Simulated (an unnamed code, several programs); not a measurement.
Cs2O (started from an entry of an open crystallographic database), relaxed with r2SCAN in the unnamed code (plane waves, PAW): the symmetry is R-3m (No. 166, trigonal); conventional cell a = 4.188 Å, c = 20.270 Å, 34.21 Å³ an atom. Cs is surrounded by 3 O at 2.85 Å; O is surrounded by 6 Cs at 2.85 Å. The cell was then scaled with its shape and fractional coordinates held, which makes it stiffer than a relaxed compression. Spin-unpolarised throughout; all numbers are computed.

| V (Å³/atom) | E (meV/atom) |
| --- | --- |
| 32.153 | 10.17 |
| 33.179 | 2.40 |
| 34.205 | 0.00 |
| 36.257 | 7.92 |

(1) Pass a cubic E = c₀ + c₁u + c₂u² + c₃u³, with u = V − 33.948 Å³, through these points.

(2) Where is the minimum, and what bulk modulus follows?

(3) Predict the energy and the pressure at the withheld volume, 35.231 Å³.

## Answers

(1) c₀ = 0.14, c₁ = -1.128, c₂ = 2.249, c₃ = -0.1308 (meV and Å³).

(2) dE/du = 0 at u = +0.256, so V₀ = 34.20 Å³. B = V₀ d²E/dV² = 34.20 × (2c₂ + 6c₃u) = 34.20 × 4.297 = 147 meV/Å³, and 1 meV/Å³ is 0.16022 GPa: 24 GPa. A third-order Birch-Murnaghan fit to all five points gives 34.21 Å³ and 23 GPa.

(3) With u = +1.283: E ≈ 2.12 meV and P = −dE/dV ≈ -0.64 GPa. The run gives 2.09 meV and, from its stress, -0.64 GPa.

Timing: 5 of the runs behind this (r2SCAN single point; inputs of 3 atoms) took 5.4 to 6 s of wall time each (median 5.6 s), on 2 threads of Arm Neoverse V1. Launch command: `dft run input.yaml --threads 2 --pin off --max-ram 2764MiB --backend cpu --events-out ev --progress --plain --runs-dir out`. The hosts were shared with other jobs. The unnamed code was a development build.
